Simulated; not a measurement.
# Straining ZrCo3B2

Method: DFT PBEsol, scalar-relativistic, plane waves, PAW. Settings: 420 eV cutoff, 12×12×12 k-mesh, Gaussian smearing of 0.10 eV, no spin polarisation.

Starting point, cell and atoms relaxed:

```
CELL_PARAMETERS angstrom
4.79494 0.00000 0.00000
-2.39747 4.15254 0.00000
0.00000 0.00000 3.02242
ATOMIC_POSITIONS crystal
Zr 0.00000 0.00000 0.00000
Co 0.50000 0.00000 0.50000
Co 0.50000 0.50000 0.50000
Co 0.00000 0.50000 0.50000
B 0.33333 0.66667 0.00000
B 0.66667 0.33333 0.00000
```

Deformation: uniaxial strain along c, with the lengths of a and b and the atoms relaxed and the angles held, all within the symmetry that the strain leaves. Energies are extrapolated to zero smearing. Stress is positive in compression, on the Cartesian axes of the cell above.

Strains computed: -3.0, -2.0, -1.0, +1.0, +2.0, +3.0 %.

Question: At which strain does the energy stand 0.9 meV/atom over the relaxed crystal with σxx = 0.01, σyy = 0.01, σzz = 2.22 GPa?

Answer: -1.0 %.

Wall time of the runs with 6 atoms in the input, where recorded: PBEsol single point, 6.2 s; PBEsol cell relaxation (6 runs), 46 to 70 s each. They ran on one thread of AMD EPYC 9R45 (Zen 5). This isn't a like-for-like benchmark. The hosts were shared, so the times are rough. The program was a development build.
